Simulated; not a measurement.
# Relaxation of MnV

Computed with DFT PBEsol, scalar-relativistic, plane waves, PAW. Settings: 420 eV cutoff, 18×18×18 k-mesh, Gaussian smearing of 0.10 eV, no spin polarisation.

What was changed: biaxial strain in the a-b plane, c and atoms relaxed: -3.0 %.

Command:

```bash
dft run input.yaml --threads 1 --pin off --max-ram 2560MiB --backend cpu --events-out ev --progress --plain --runs-dir out
```

Input:

```yaml
crystal:
  lattice:
    - [2.7518831486, 0.0, 0.0]
    - [0.0, 2.7518831486, 0.0]
    - [0.0, 0.0, 2.8880588096]
  atoms:
    - { symbol: Mn, position: [0.0, 0.0, 0.0] }
    - { symbol: V, position: [0.5, 0.5, 0.5] }
basis:
  ecutwfc: 420
kpoints:
  mp_grid: { grid: [18, 18, 18] }
hamiltonian:
  xc: pbesol
scf:
  occupations: { method: gaussian, width: 0.1 }
output:
  forces: true
  stress: true
  eigenvalues: true
relax:
  adjacent_minimum: "off"
  f_tol: 0.008
  max_steps: 40
  cell: { stress_tol: 0.015, fix: [a, b, gamma] }
```

F is the free energy. Steps run on the plane waves of an earlier cell, but the last one, and at times one on the way, on a freshly chosen basis, so a repeated geometry can differ a little in energy. The held parts of the cell keep their stress, so P needn't end at zero.

Steps:

| step | F − F(1) (eV) | largest force component (eV/Å) | V (Å³/atom) | P (GPa) |
| --- | --- | --- | --- | --- |
| 1 | 0.0000 | 0.000 | 10.935 | 12.78 |
| 2 | -0.0001 | 0.000 | 10.918 | 13.26 |
| 3 | -0.0001 | 0.000 | 10.916 | 13.31 |
| 4 | -0.0001 | 0.000 | 10.916 | 13.31 |

Relaxed structure:

```xyz
2
Lattice="2.7519 0.0000 0.0000 0.0000 2.7519 0.0000 0.0000 0.0000 2.8829" Properties=species:S:1:pos:R:3 pbc="T T T"
Mn    0.0000    0.0000    0.0000
V     1.3759    1.3759    1.4414
```

The structure is tetragonal, space group P4/mmm (No. 123). The conventional cell has a = 2.752 Å, b = 2.752 Å, c = 2.883 Å, α = 90.00°, β = 90.00°, γ = 90.00°. Around Mn (site symmetry 4/mmm) lie 8 V at 2.42 Å and 4 Mn at 2.75 Å. V (site symmetry 4/mmm) is surrounded by 8 Mn at 2.42 Å and 4 V at 2.75 Å.

The run converged. The run took 20 s on 1 thread of AMD EPYC 9R45 96-Core Processor (Zen 5) (shared host), peak memory 0.57 GiB.